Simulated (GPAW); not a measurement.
# NbRu (P4/mmm) in GPAW: energy-loss spectrum with PBE

Aim: the energy-loss spectrum of NbRu with PBE.

Program: GPAW 26.7.0. These are calculated values, not measurements. Logs are shortened: lines on timing, memory, paths and dates and some standing lists are left out, and cuts for length are marked. The log counts tension as positive stress, the text compression.

## 1. The structure

Symmetry: P4/mmm, No. 123, tetragonal system. The conventional cell has a = 3.000 Å, b = 3.000 Å, c = 3.380 Å, α = 90.00°, β = 90.00°, γ = 90.00°. Ru (site symmetry 4/mmm) is surrounded by 8 Nb at 2.71 Å and 4 Ru at 3.00 Å. Nb (site symmetry 4/mmm) is surrounded by 8 Ru at 2.71 Å and 4 Nb at 3.00 Å.

## 2. Energy-loss spectrum, PBE

Contents of run.py:

```python
import numpy as np
from ase.dft.bandgap import bandgap
from ase.io import read, write
from gpaw import GPAW, PW
from gpaw.response.df import DielectricFunction

atoms = read('POSCAR')

calc = GPAW(mode=PW(400),
            xc='PBE',
            kpts={'size': (7, 7, 6), 'gamma': True},
            occupations={'name': 'fermi-dirac', 'width': 0.05},
            nbands=28,
            convergence={'density': 1e-06},
            maxiter=150,
            txt='gpaw.txt')
atoms.calc = calc
energy = atoms.get_potential_energy()
calc.write('gs.gpw')
write('result.traj', atoms)
print(f'Energy: {energy:.6f} eV')
print('Fermi level:', round(calc.get_fermi_level(), 4), 'eV')
print(f'Gap: {bandgap(calc)[0]:.4f} eV, direct: {bandgap(calc, direct=True)[0]:.4f} eV')

dense = calc.fixed_density(kpts={'size': (14, 14, 12), 'gamma': True},
                           nbands=61, convergence={'bands': 55, 'eigenstates': 1e-7},
                           update_fermi_level=True, txt='dense.txt')
dense.write('dense.gpw', mode='all')

df = DielectricFunction('dense.gpw', frequencies={'type': 'nonlinear', 'domega0': 0.1, 'omega2': 10},
                        eta=0.2, ecut=50, nbands=55, txt='df.txt')
for i, q_c in enumerate([[0.0, 0.0, 0.5], [0.0, 0.0, 0.5833333333]]):
    eels0, eels = df.get_eels_spectrum(xc='RPA', q_c=q_c, filename=f'eels_{i}.csv')
    q = np.linalg.norm(2 * np.pi * np.array(q_c) @ atoms.cell.reciprocal())
    w = df.get_frequencies()
    print(f'|q| = {q:.4f} 1/A: loss peak at {w[eels[w < 45].argmax()]:.3f} eV (below 45 eV)')
```

Contents of POSCAR:

```
NbRu
1.0
    3.0000000000      0.0000000000      0.0000000000
    0.0000000000      3.0000000000      0.0000000000
    0.0000000000      0.0000000000      3.3800000000
Ru Nb
1 1
Direct
    0.5000000000      0.5000000000      0.5000000000
    0.0000000000      0.0000000000      0.0000000000
```

Potentials or basis: GPAW PAW data sets (gpaw-data 1.2.1), pw.

The run is started by

```console
$ OMP_NUM_THREADS=1 python run.py
```

gpaw.txt:

```text
__  _  _
 | _ |_)|_||  |
 |__||  | ||/\| - 26.7.0

Input parameters:
  mode=PW(ecut=400.0),
  convergence={'density': 1e-06},
  kpts=MonkhorstPack(size=(7, 7, 6), gamma=True),
  maxiter=150,
  nbands=28,
  occupations=Occupations(name='fermi-dirac', width=0.05),
  xc=XC(name='PBE')

Diagonalizing LCAO Hamiltonian
Converting LCAO to pw mode
   .------.
  /|      |
 * |      |
 | | Ru   |
 | .------.
 |/      /
 Nb-----*

Atoms  # Å, Bohr magnetons
|   | symbol |        x |        y |        z |    initial magnetic moments |
|---|--------|----------|----------|----------|-----------------------------|
| 0 |     Ru | 1.500000 | 1.500000 | 1.690000 | ( 0.0000,  0.0000,  0.0000) |
| 1 |     Nb | 0.000000 | 0.000000 | 0.000000 | ( 0.0000,  0.0000,  0.0000) |

Unit cell  # Å
| periodic |        x |        y |        z |  lengths |    angles |
|----------|----------|----------|----------|----------|-----------|
|      yes | 3.000000 | 0.000000 | 0.000000 | 3.000000 | 90.000000 |
|      yes | 0.000000 | 3.000000 | 0.000000 | 3.000000 | 90.000000 |
|      yes | 0.000000 | 0.000000 | 3.380000 | 3.380000 | 90.000000 |

Number of symmetries: 16
Symmetry operations  # r_c * U_cc + t_c -> r_c
|    | kind |            matrix            |
|----|------|------------------------------|
|  0 |  E   |  1, 0, 0,  0, 1, 0,  0, 0, 1 |
|  1 |  σ   |  1, 0, 0,  0, 1, 0,  0, 0,-1 |
|  2 |  σ   |  1, 0, 0,  0,-1, 0,  0, 0, 1 |
|  3 |  C2  |  1, 0, 0,  0,-1, 0,  0, 0,-1 |
|  4 |  σ   |  0, 1, 0,  1, 0, 0,  0, 0, 1 |
|  5 |  C2  |  0, 1, 0,  1, 0, 0,  0, 0,-1 |
|  6 |  C4  |  0, 1, 0, -1, 0, 0,  0, 0, 1 |
|  7 |  S4  |  0, 1, 0, -1, 0, 0,  0, 0,-1 |
|  8 |  C4  |  0,-1, 0,  1, 0, 0,  0, 0, 1 |
|  9 |  S4  |  0,-1, 0,  1, 0, 0,  0, 0,-1 |
| 10 |  σ   |  0,-1, 0, -1, 0, 0,  0, 0, 1 |
| 11 |  C2  |  0,-1, 0, -1, 0, 0,  0, 0,-1 |
| 12 |  σ   | -1, 0, 0,  0, 1, 0,  0, 0, 1 |
| 13 |  C2  | -1, 0, 0,  0, 1, 0,  0, 0,-1 |
| 14 |  C2  | -1, 0, 0,  0,-1, 0,  0, 0, 1 |
| 15 |  i   | -1, 0, 0,  0,-1, 0,  0, 0,-1 |

BZ-sampling:
  Number of BZ points: 294
  Number of IBZ points: 40

  Monkhorst-Pack size: [7, 7, 6]
  Monkhorst-Pack shift: [0.0, 0.0, 0.08333333333333333]

K-points  # in reciprocal-cell coordinates
|     |                                coordinates |     weight |
|-----|--------------------------------------------|------------|
|   0 | (  0.00000000,   0.00000000,   0.00000000) | 0.00340136 |
|   1 | (  0.00000000,   0.00000000,   0.16666667) | 0.00680272 |
|   2 | (  0.00000000,   0.00000000,   0.33333333) | 0.00680272 |
|   3 | (  0.00000000,   0.00000000,   0.50000000) | 0.00340136 |
|   4 | (  0.14285714,   0.00000000,   0.00000000) | 0.01360544 |
|   5 | (  0.14285714,   0.00000000,   0.16666667) | 0.02721088 |
|   6 | (  0.14285714,   0.00000000,   0.33333333) | 0.02721088 |
|   7 | (  0.14285714,   0.00000000,   0.50000000) | 0.01360544 |
|   8 | (  0.14285714,   0.14285714,   0.00000000) | 0.01360544 |
|   9 | (  0.14285714,   0.14285714,   0.16666667) | 0.02721088 |
| ... |                                            |            |
|  39 | (  0.42857143,   0.42857143,   0.50000000) | 0.01360544 |

Plane wave coefficients: 566
Cutoff: 400.0 eV

Spin-components: 1 (collinear spins)
Bands:           28
Projectors:      12
Spin-degeneracy: 2
Datatype:        complex128

Parallelization:
  kpt:    1
  domain: 1
  band:   1

Density:
  Valence electrons: 29.0
  Components: 1
  Grid points: [14 14 16]
  Charge: 0.0  # |e|

Potential:
  Grid points: [14 14 16]

species:
  Ru:
    name:    Ruthenium
    Z:       44.0
    valence: 16
    core:    28
    charge:  0.0  # [|e|]
    compensation charges:
      type: gauss
      rc: 0.39  # [Å]
      lmax: 2
    cutoffs:
      filter: 2.16  # [Å]
      core: 1.30  # [Å]
    projectors
    | kind |    occ | energy [eV] | rcut [Å] |
    |------|--------|-------------|----------|
    |   4s |  2.000 |     -76.316 |    1.281 |
    |   5s |  1.000 |      -4.236 |    1.281 |
    |   4p |  6.000 |     -46.423 |    1.286 |
    |   5p |  0.000 |      -0.913 |    1.286 |
    |   4d |  7.000 |      -5.203 |    1.254 |
    |    d |        |      22.008 |    1.254 |

    Using partial waves for Ru as LCAO basis

  Nb:
    name:    Niobium
    Z:       41.0
    valence: 13
    core:    28
    charge:  0.0  # [|e|]
    compensation charges:
      type: gauss
      rc: 0.40  # [Å]
      lmax: 2
    cutoffs:
      filter: 2.35  # [Å]
      core: 1.51  # [Å]
    projectors
    | kind |    occ | energy [eV] | rcut [Å] |
    |------|--------|-------------|----------|
    |   4s |  2.000 |     -58.361 |    1.323 |
    |   5s |  1.000 |      -3.980 |    1.323 |
    |   4p |  6.000 |     -34.526 |    1.323 |
    |   5p |  0.000 |      -1.111 |    1.323 |
    |   4d |  4.000 |      -3.041 |    1.244 |
    |    d |        |      24.171 |    1.244 |

    Using partial waves for Nb as LCAO basis

Reference energy: -227151.272772  # eV

eigensolver:
  PPCG
  Converge bands: occupied
  niter=2

density mixing:
  MSR1-Mixer
  Pratt-step length: 0.05
  Maximum mixing coefficient: 0.75
  Old densities: 10
  SVD Regularization: 0.005
  Good broyden scale: 1.0
  Trust region scale: 1.0
  Backstep threshold: 4.0
  History deletion threshold: 6.0
  Fourier metric: weight=20.0, sigma=0.015

occupation numbers:
  Fermi-Dirac:
    width: 0.0500  # eV

poisson solver:
  ecut: 3200.0  # eV

xc functional:
  name: PBE with 2 nearest neighbor stencil

convergence criteria:
- Maximum integral of absolute [dens]ity change: 1e-06 electrons / valence electron
- Maximum [total energy] change in last 3 cyles: 0.0005 eV / valence electron
- Maximum integral of absolute [eigenst]ate change: 4e-08 eV^2 / valence electron
maximum number of iterations: 150

SCF iterations
|iter     | |      energy | eigst |  dens |
|---------|-|-------------|-------|-------|
|iter:   1| |  -21.495122 | +0.04 |       |
|iter:   2| |  -21.243259 | -2.66 | -1.05 |
|iter:   3| |  -20.080705 | -1.58 | -1.09 |
|iter:   4| |  -20.116032 | -2.98 | -1.81 |
|iter:   5| |  -20.068793 | -3.44 | -1.79 |
|iter:   6| |  -20.068025 | -4.03 | -2.19 |
|iter:   7| |  -20.068003c| -5.91 | -3.40 |
|iter:   8| |  -20.068007c| -7.19 | -3.84 |
|iter:   9| |  -20.068007c| -7.83c| -4.25 |
|iter:  10| |  -20.068007c| -8.96c| -5.26 |
|iter:  11| |  -20.068007c| -9.50c| -5.79 |
|iter:  12| |  -20.068007c|-10.28c| -6.64c|

Converged in 12 steps
Energy contributions relative to reference atoms: (reference = -227151.272772)

Energy contributions:
  Kinetic:           4.868962
  Coulomb:         -12.029284
  Zero:             -0.252732
  External:          0.000000
  Xc:              -12.647494
  Entropy:          -0.014918
  Spinorbit:         0.000000
  ----------------------------
  Free energy:     -20.075466
  Extrapolated:    -20.068007

dipole moment: (-10.986954, -10.986954, -12.378634)  # |e|*Ang

Fermi level: 13.394
Eigenvalues  # (at kpt = [0.000, 0.000, 0.000])
| band index |      eig [eV] | occ [0-2] |
|------------|---------------|-----------|
|          0 |       -59.445 |     2.000 |
|        ... |               |           |
|          6 |       -17.759 |     2.000 |
|          7 |       -17.759 |     2.000 |
|          8 |         5.945 |     2.000 |
|          9 |         7.488 |     2.000 |
|         10 |         7.766 |     2.000 |
|         11 |        11.033 |     2.000 |
[... 8 lines left out ...]
|         20 |        23.567 |     0.000 |
|         21 |        23.567 |     0.000 |
|        ... |               |           |
|         27 |        34.770 |     0.000 |

No gap
No difference between direct/indirect transitions
# Writing to gs.gpw (mode='')
```

df.txt:

```text
NonLinearFrequencyDescriptor(from 0.000 to 135.886 eV, 206 points)
NonLinearFrequencyDescriptor(from 0.000 to 135.886 eV, 206 points)

Calculating chi0 body with:
    Ground state adapter containing:
    Number of spins: 1
    Number of kpoints: 2352
    Number of irreducible kpoints: 252
    Number of completely occupied states: 12
    Number of partially occupied states: 18

    Linear response parametrization:
    q_c: [0.0, 0.0, 0.5]
    Number of frequency points: 206
    Planewave cutoff: 50.0
    Number of bands: 55
    Number of planewaves: 28
    Broadening (eta): 0.2

Integrating chi0 body.

Symmetries of q_c:
    Direct symmetries (Uq -> q): 16
    Indirect symmetries (TUq -> q): 0
In total 16 allowed symmetries.

Integral kind: spectral function

Finished calculating chi0

Calculating chi0 body with:
    Ground state adapter containing:
    Number of spins: 1
    Number of kpoints: 2352
    Number of irreducible kpoints: 252
    Number of completely occupied states: 12
    Number of partially occupied states: 18

    Linear response parametrization:
    q_c: [0.0, 0.0, 0.5833333333]
    Number of frequency points: 206
    Planewave cutoff: 50.0
    Number of bands: 55
    Number of planewaves: 28
    Broadening (eta): 0.2

Integrating chi0 body.

Symmetries of q_c:
    Direct symmetries (Uq -> q): 8
    Indirect symmetries (TUq -> q): 0
In total 8 allowed symmetries.

Integral kind: spectral function

Finished calculating chi0
```

Wall time 2.4 min (1 thread of Arm Neoverse V2, shared host); peak memory 0.47 GiB.

What came out:

```yaml
Free_energy: -20.0755 eV
Band_gap_on_the_k_mesh: none (metal or under the smearing width)
```

Caveat: the highest transitions drop out of the frequency grid; the Lanczos chain is short for so many electrons, so humps in the spectrum may be artefacts.
